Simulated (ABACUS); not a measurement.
# BaF2 (Frankdicksonite) (Fm-3m) in ABACUS: further runs, part 2 of 2

ABACUS 3.10.1.

### 3 Relaxation of cell and atoms, r2SCAN

File run_abacus.py:

```python
"""Relaxation by an ASE optimiser with ABACUS as a small file-based calculator."""
import re
import subprocess
import spglib
from ase import Atoms
import numpy as np
from ase.calculators.calculator import Calculator, all_changes
from ase.filters import FrechetCellFilter
from ase.io import read
from ase.optimize import LBFGS
from ase.stress import full_3x3_to_voigt_6_stress
from ase.units import Bohr, GPa

atoms = read("BaF2.cif")
cell, frac, numbers = spglib.standardize_cell((atoms.cell[:], atoms.get_scaled_positions(), atoms.numbers), to_primitive=True, symprec=1e-4)
atoms = Atoms(numbers=numbers, cell=cell, scaled_positions=frac, pbc=True)  # the primitive cell
atoms = atoms[(-atoms.numbers).argsort(kind="stable")]  # ABACUS lists atoms element by element
pseudo = {'Ba': 'Ba_ONCV_PBE-1.2.upf', 'F': 'F_ONCV_PBE-1.2.upf'}
orbital = {}
magmoms = None
kmesh = [5, 5, 5]
params = {
    'suffix': 'BaF2',
    'calculation': 'scf',
    'basis_type': 'pw',
    'pseudo_dir': './',
    'symmetry': 1,
    'dft_functional': 'MGGA_X_R2SCAN+MGGA_C_R2SCAN',
    'ecutwfc': 97,
    'pseudo_rcut': 10,
    'nspin': 1,
    'nbands': 16,
    'ks_solver': 'dav',
    'smearing_method': 'fd',
    'smearing_sigma': 0.00367493,
    'scf_thr': 1e-08,
    'scf_nmax': 100,
    'mixing_type': 'broyden',
    'mixing_beta': 0.7,
    'cal_force': 1,
    'cal_stress': 1,
    'mixing_tau': 1,
    'kpar': 4,
}

def write_input(atoms):
    symbols = atoms.get_chemical_symbols()
    elements = list(dict.fromkeys(symbols))
    lines = ["ATOMIC_SPECIES"] + [f"{e} {atoms.get_masses()[symbols.index(e)]:.4f} {pseudo[e]}" for e in elements]
    if orbital:
        lines += ["", "NUMERICAL_ORBITAL"] + [orbital[e] for e in elements]
    lines += ["", "LATTICE_CONSTANT", f"{1 / Bohr:.10f}", "", "LATTICE_VECTORS"]
    lines += [" ".join(f"{x:.10f}" for x in v) for v in atoms.cell]
    lines += ["", "ATOMIC_POSITIONS", "Direct"]
    for e in elements:
        lines += ["", e, "0.0", str(symbols.count(e))]
        for i, p in enumerate(atoms.get_scaled_positions(wrap=False)):
            if symbols[i] == e:
                mag = "" if magmoms is None else " mag " + " ".join(str(x) for x in (magmoms[i] if isinstance(magmoms[i], list) else [magmoms[i]]))
                lines.append(" ".join(f"{x:.10f}" for x in p) + " 1 1 1" + mag)
    open("STRU", "w").write("\n".join(lines) + "\n")
    open("KPT", "w").write("K_POINTS\n0\nGamma\n%d %d %d 0 0 0\n" % tuple(kmesh))
    open("INPUT", "w").write("INPUT_PARAMETERS\n" + "".join(f"{k:<20s}{v}\n" for k, v in params.items()))

class Abacus(Calculator):
    implemented_properties = ["energy", "free_energy", "forces", "stress"]

    def calculate(self, atoms=None, properties=("energy",), system_changes=all_changes):
        super().calculate(atoms, properties, system_changes)
        write_input(self.atoms)
        subprocess.run(['mpirun', '-np', '4', 'abacus'], check=True)
        log = open("OUT.BaF2/running_scf.log").read()
        if "charge density convergence is achieved" not in log:
            raise RuntimeError("SCF not converged")
        rows = lambda title, n: np.array([l.split()[-3:] for l in log.split(title)[-1].split("\n")[2:2 + n]], float)
        energy = float(re.findall(r"FINAL_ETOT_IS (\S+)", log)[-1])
        stress = -rows("TOTAL-STRESS", 3) / 10 * GPa  # ABACUS prints kbar, compression positive
        self.results = dict(energy=energy, free_energy=energy, forces=rows("TOTAL-FORCE", len(self.atoms)), stress=full_3x3_to_voigt_6_stress(stress))

atoms.calc = Abacus()
opt = LBFGS(FrechetCellFilter(atoms), logfile="opt.log", trajectory="relax.traj")
print("optimiser converged:", opt.run(fmax=0.02, steps=60))
```

File BaF2.cif:

```cif
data_BaF2
_cell_length_a 6.20010000
_cell_length_b 6.20010000
_cell_length_c 6.20010000
_cell_angle_alpha 90.00000000
_cell_angle_beta 90.00000000
_cell_angle_gamma 90.00000000
_space_group_name_H-M_alt 'Fm-3m'
_space_group_name_Hall '-F 4 2 3'
_space_group_IT_number 225
loop_
_space_group_symop_operation_xyz
'x,y,z'
'-x,-y,-z'
'-y,x,z'
'y,-x,-z'
'-x,-y,z'
'x,y,-z'
'y,-x,z'
'-y,x,-z'
'x,-y,-z'
'-x,y,z'
'-y,-x,-z'
'y,x,z'
'-x,y,-z'
'x,-y,z'
'y,x,-z'
'-y,-x,z'
'z,x,y'
'-z,-x,-y'
'z,-y,x'
'-z,y,-x'
'z,-x,-y'
'-z,x,y'
'z,y,-x'
'-z,-y,x'
'-z,x,-y'
'z,-x,y'
'-z,-y,-x'
'z,y,x'
'-z,-x,y'
'z,x,-y'
'-z,y,x'
'z,-y,-x'
'y,z,x'
'-y,-z,-x'
'x,z,-y'
'-x,-z,y'
'-y,z,-x'
'y,-z,x'
'-x,z,y'
'x,-z,-y'
'-y,-z,x'
'y,z,-x'
'-x,-z,-y'
'x,z,y'
'y,-z,-x'
'-y,z,x'
'x,-z,y'
'-x,z,-y'
'x,y+1/2,z+1/2'
'-x,-y+1/2,-z+1/2'
'-y,x+1/2,z+1/2'
[... 62 lines left out ...]
'-z+1/2,-x,-y+1/2'
'z+1/2,-y,x+1/2'
'-z+1/2,y,-x+1/2'
'z+1/2,-x,-y+1/2'
'-z+1/2,x,y+1/2'
'z+1/2,y,-x+1/2'
'-z+1/2,-y,x+1/2'
'-z+1/2,x,-y+1/2'
'z+1/2,-x,y+1/2'
'-z+1/2,-y,-x+1/2'
'z+1/2,y,x+1/2'
'-z+1/2,-x,y+1/2'
'z+1/2,x,-y+1/2'
'-z+1/2,y,x+1/2'
'z+1/2,-y,-x+1/2'
'y+1/2,z,x+1/2'
'-y+1/2,-z,-x+1/2'
'x+1/2,z,-y+1/2'
'-x+1/2,-z,y+1/2'
'-y+1/2,z,-x+1/2'
'y+1/2,-z,x+1/2'
'-x+1/2,z,y+1/2'
'x+1/2,-z,-y+1/2'
'-y+1/2,-z,x+1/2'
'y+1/2,z,-x+1/2'
'-x+1/2,-z,-y+1/2'
'x+1/2,z,y+1/2'
'y+1/2,-z,-x+1/2'
'-y+1/2,z,x+1/2'
'x+1/2,-z,y+1/2'
'-x+1/2,z,-y+1/2'
'x+1/2,y+1/2,z'
'-x+1/2,-y+1/2,-z'
'-y+1/2,x+1/2,z'
'y+1/2,-x+1/2,-z'
'-x+1/2,-y+1/2,z'
'x+1/2,y+1/2,-z'
'y+1/2,-x+1/2,z'
'-y+1/2,x+1/2,-z'
'x+1/2,-y+1/2,-z'
'-x+1/2,y+1/2,z'
'-y+1/2,-x+1/2,-z'
'y+1/2,x+1/2,z'
'-x+1/2,y+1/2,-z'
'x+1/2,-y+1/2,z'
'y+1/2,x+1/2,-z'
'-y+1/2,-x+1/2,z'
'z+1/2,x+1/2,y'
'-z+1/2,-x+1/2,-y'
'z+1/2,-y+1/2,x'
'-z+1/2,y+1/2,-x'
'z+1/2,-x+1/2,-y'
'-z+1/2,x+1/2,y'
'z+1/2,y+1/2,-x'
'-z+1/2,-y+1/2,x'
'-z+1/2,x+1/2,-y'
'z+1/2,-x+1/2,y'
'-z+1/2,-y+1/2,-x'
'z+1/2,y+1/2,x'
'-z+1/2,-x+1/2,y'
'z+1/2,x+1/2,-y'
'-z+1/2,y+1/2,x'
'z+1/2,-y+1/2,-x'
'y+1/2,z+1/2,x'
'-y+1/2,-z+1/2,-x'
'x+1/2,z+1/2,-y'
'-x+1/2,-z+1/2,y'
'-y+1/2,z+1/2,-x'
'y+1/2,-z+1/2,x'
'-x+1/2,z+1/2,y'
'x+1/2,-z+1/2,-y'
'-y+1/2,-z+1/2,x'
'y+1/2,z+1/2,-x'
'-x+1/2,-z+1/2,-y'
'x+1/2,z+1/2,y'
'y+1/2,-z+1/2,-x'
'-y+1/2,z+1/2,x'
'x+1/2,-z+1/2,y'
'-x+1/2,z+1/2,-y'
loop_
_atom_site_label
_atom_site_type_symbol
_atom_site_symmetry_multiplicity
_atom_site_Wyckoff_symbol
_atom_site_fract_x
_atom_site_fract_y
_atom_site_fract_z
_atom_site_occupancy
Ba1 Ba 4 a 0.0000000000 0.0000000000 0.0000000000 1
F1 F 8 c 0.2500000000 0.2500000000 0.7500000000 1
```

Potentials or basis: SG15 ONCV 1.2 PBE, plane waves.

The run is started by

```sh
> OMP_NUM_THREADS=1 python run_abacus.py > log
```

Results (log left out):

* Free energy: -2009.0601 eV
* Relaxed volume: 19.73 Å³/atom
* Relaxed cell: a = 4.375 Å, b = 4.375 Å, c = 4.375 Å, α = 60.00°, β = 60.00°, γ = 60.00°
* Space group after relaxing (to 0.05 Å): Fm-3m (No. 225)
* Energy gained by relaxing: 0.1 meV/atom
* Ionic steps: 3
* Pressure after relaxing: 0.0 GPa
* Band gap on the k mesh: 7.39 eV, indirect (least direct gap 7.49 eV)

Step by step:
```tsv
step	energy change (eV)	largest force (eV/Å)	pressure (GPa)	volume (Å³)
1	0.0000	0.0000	-0.39	59.58
2	-0.0001	0.0000	-0.35	59.54
3	-0.0004	0.0000	0.00	59.20
```

Final structure:
```
Ba F
1.0
     0.00000    3.09338    3.09338
     3.09338    0.00000    3.09338
     3.09338    3.09338    0.00000
Ba F
1 2
Direct
  0.00000 0.00000 0.00000
  0.75000 0.75000 0.75000
  0.25000 0.25000 0.25000
```

Levels at points of the mesh, in eV from the valence-band top:
```
           k point  band 8  band 9  band 10  band 11  band 12  band 13  band 14  band 15  band 16
(0.00, 0.00, 0.00)   -1.47   -1.47    -0.10    -0.10    -0.10     7.39    10.07    10.07    12.43
```

Caveat: the potentials were made for another functional, which shifts forces and pressure; spin-orbit coupling is left out, which moves the levels of the heavy elements; an odd mesh through Γ misses points on the zone boundary, where band edges often lie.

### 4 For comparison

An earlier run on the cell as given: functional PBE; potentials or basis PseudoDojo NC SR 0.4.1 PBE standard; cutoff 1143 eV; density cutoff 4572 eV; basis plane waves; k mesh 8 × 8 × 8; occupations fermi-dirac, width 0.05 eV; no spin polarisation.

* Pressure: 1.7 GPa
* Band gap on the k mesh: 6.81 eV, indirect (least direct gap 6.90 eV)

### 5 Overview

| task | level | potentials or basis | cell | k mesh | cutoff (eV) | optimiser | force threshold | max steps | cell moves | gap on the mesh (eV) | pressure (GPa) |
| --- | --- | --- | --- | --- | --- | --- | --- | --- | --- | --- | --- |
| single point | r2SCAN | SG15 ONCV 1.2 PBE, plane waves | as given | 5 × 5 × 5 | 1320 | - | - | - | - | 7.36 | -0.4 |
| relaxation of cell and atoms | r2SCAN | SG15 ONCV 1.2 PBE, plane waves | relaxed | 5 × 5 × 5 | 1320 | ASE LBFGS | 0.02 eV/Å | 60 | yes | 7.39 | 0.0 |
| single point | PBE | PseudoDojo NC SR 0.4.1 PBE standard, plane waves | as given | 8 × 8 × 8 | 1143 | - | - | - | - | 6.81 | 1.7 |

Alike in all rows: no spin polarisation; smearing fermi-dirac 0.05 eV.

Caveats: spin-orbit coupling is left out, which moves the levels of the heavy elements; the potentials were made for another functional, which shifts forces and pressure (some runs); an odd mesh through Γ misses points on the zone boundary, where band edges often lie (some runs); this release of the barium file is off (some runs).

Total energies depend on the potentials used, so only differences within one code and one set of settings carry meaning.
